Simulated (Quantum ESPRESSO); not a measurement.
The system is EuSe.

```
Eu Se
1.0
     0.00000    3.09550    3.09550
     3.09550    0.00000    3.09550
     3.09550    3.09550    0.00000
Eu Se
1 1
Direct
  0.00000 0.00000 0.00000
  0.50000 0.50000 0.50000
```

| Quantity | Value |
| --- | --- |
| Program | Quantum ESPRESSO 7.5 |
| Task | single point |
| Functional | PBE |
| Potentials or basis | SSSP 1.3 efficiency PBE |
| Cutoff | 748 eV |
| Density cutoff | 5987 eV |
| k mesh | 8 × 8 × 8 |
| Occupations | fermi-dirac, width 0.05 eV |
| Spin | collinear spin, ferromagnetic start |
| Starting moments | [7.0, 0.0] μB |

On this cell: pressure -2.1 GPa; largest force zero by symmetry; net moment 6.98 μB per cell; site moments Eu +6.77; Se -0.06 μB; band gap on the k mesh none (metal or under the smearing width).

The same run follows on a disturbed copy (atoms moved at random, drawn with an rms of 0.05 Å):

```
Eu Se
1.0
     0.00000    3.09550    3.09550
     3.09550    0.00000    3.09550
     3.09550    3.09550    0.00000
Eu Se
1 1
Direct
  0.01112 0.99827 0.99498
  0.50271 0.49315 0.50386
```

What does the disturbed cell give?

The energy (extrapolated to zero smearing) moves by +1.3 meV/atom; pressure -2.1 GPa; largest force 0.124 eV/Å; net moment 6.98 μB per cell; site moments Eu +6.76; Se -0.06 μB; band gap on the k mesh none (metal or under the smearing width).

Forces in eV/Å, atoms in the order of the input:
```
Eu   0.033  0.004 -0.119
Se  -0.033 -0.004  0.119
```

Stress tensor (GPa, compression positive):
```
-2.11  0.00  0.00
 0.00 -2.12  0.00
 0.00  0.00 -2.03
```

Caveats: spin-orbit coupling is left out, which moves the levels of the heavy elements; a cell with one magnetic atom can't hold antiferromagnetic order, which such compounds often take; without U or exact exchange the f levels are misplaced, which can close gaps and shift moments and volumes.

Of two timed runs behind this (PBE single point; inputs of 2 atoms), the shorter took 3 min of wall time and the longer 14 min, on 2 MPI ranks of Arm Neoverse N1. Launch command of the longer: `OMP_NUM_THREADS=1 mpirun -n 2 pw.x -nk 2 -in pw.in > pw.out`. The hosts were shared with other jobs.
